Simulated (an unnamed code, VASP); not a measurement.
# One calculation of Te2Mo, two programs

```
Te Mo
1.0
     3.51820    0.00000    0.00000
    -1.75910    3.04685    0.00000
     0.00000    0.00000   13.97360
Te Mo
4 2
Cartesian
  1.7591 1.0156 5.2960
  0.0000 2.0312 12.2828
  1.7591 1.0156 1.6908
  0.0000 2.0312 8.6776
  1.7591 1.0156 10.4802
  0.0000 2.0312 3.4934
```

Alike in both runs: task relaxation of cell and atoms; functional revPBE; k mesh 7 × 7 × 2; occupations fermi-dirac, width 0.05 eV; no spin polarisation.

|  | VASP | unnamed code |
| --- | --- | --- |
| version | VASP 6.6.1 | unnamed code |
| potentials or method | VASP PAW PBE potentials, release 64 (Te, Mo_sv) | unnamed-code PAW |
| plane-wave cutoff (eV) | 600 | 420 |
| valence electrons in the cell | 52 | 92 |

The unnamed code gave:

| Item | Value |
| --- | --- |
| gap on the k mesh at the Fermi level, each at its own relaxed structure (eV) | 1.34 |
| relaxed volume (Å³/atom) | 38.98 |
| relaxed cell length with the largest relative difference (Å) | 21.058 |
| energy change over the relaxation (meV/atom) | -50 |

**Question.** Estimate VASP's values.

**Answer.** gap on the k mesh at the Fermi level, each at its own relaxed structure (eV): 1.34; relaxed volume (Å³/atom): 33.40; relaxed cell length with the largest relative difference (Å): 18.065; energy change over the relaxation (meV/atom): -45.

One of these differences is far larger than is usual between the two programs; its cause wasn't traced. The two sets of potentials don't hold the same shells in valence.

Caveats: the volume moved by over 15 %; spin-orbit coupling is left out, which moves the levels of the heavy elements; this functional lacks dispersion, which binds the layers, so the pressure and a relaxed spacing across them are unreliable, and here the layers came unbound; the PAW data sets were made with another functional, which shifts forces and pressure a little (VASP); an odd mesh through Γ misses points on the zone boundary, where band edges often lie (VASP); odd divisions of the mesh miss points on the zone boundary, where band edges often lie, so the gap on the mesh can be too wide (unnamed code); the plane-wave basis is chosen anew once the cell has moved, so the energies of steps on either side of that aren't comparable (unnamed code). Zero-point motion and thermal expansion aren't in these numbers.

Cost of the runs:

- unnamed code: 141 s of wall time on 2 threads of an Arm Neoverse V2, started by `dft run input.yaml --threads 2 --pin off --max-ram 5632MiB --backend cpu --events-out ev --progress --plain --runs-dir out`.

Each time is that of a single run on a host shared with other jobs, which can slow it. The unnamed code's time covers its whole relaxation, of 28 steps. The unnamed code was a development build. These times show the scale of the cost.
